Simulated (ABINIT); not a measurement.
## GaAs in ABINIT: the effect of functional

The system is GaAs.

```
CELL_PARAMETERS angstrom
2.67506 0.00000 0.00000
0.00000 5.26948 0.00000
0.00000 0.00000 2.82210
ATOMIC_POSITIONS crystal
As 0.00000 0.00000 0.00061
Ga 0.00000 0.50000 0.64939
```

Measurements of this composition are mostly on another form, of space group No. 216.

Alike in all runs:

```yaml
Program: ABINIT 10.8.3 (patched build)
Task: single point
Potentials_or_basis: JTH PAW PBE v2.0
Cutoff: 544 eV
k_mesh: 10 × 5 × 9
Occupations: fermi-dirac, width 0.05 eV
Spin: no spin polarisation
```

```tsv
functional	pressure (GPa)	largest force (eV/Å)
PBE	?	?
LDA	-5.1	0.10
PBEsol	-3.5	0.07
RPBE	1.7	0.05
BLYP	5.7	0.09
AM05	-3.8	0.06
r2SCAN	-2.3	0.14
SCAN	-3.4	0.13
revPBE	1.2	0.05
PW91	0.1	0.07
WC	-3.1	0.07
```

**Question.** What does the run with functional PBE give?

**Answer.** Pressure 0.0 GPa; largest force 0.06 eV/Å.

Caveats: the PAW data sets were made with another functional, which shifts forces and pressure a little (some runs).

Cost: 11 timed runs behind this (inputs of 2 atoms) needed 55 s to 3.8 min of wall time each (median 62 s), on one thread of Arm Neoverse V1. Among them: LDA single point, 55 s; SCAN single point, 3.8 min. The times give a sense of scale, and aren't a controlled comparison. The hosts were shared, so the times are rough.
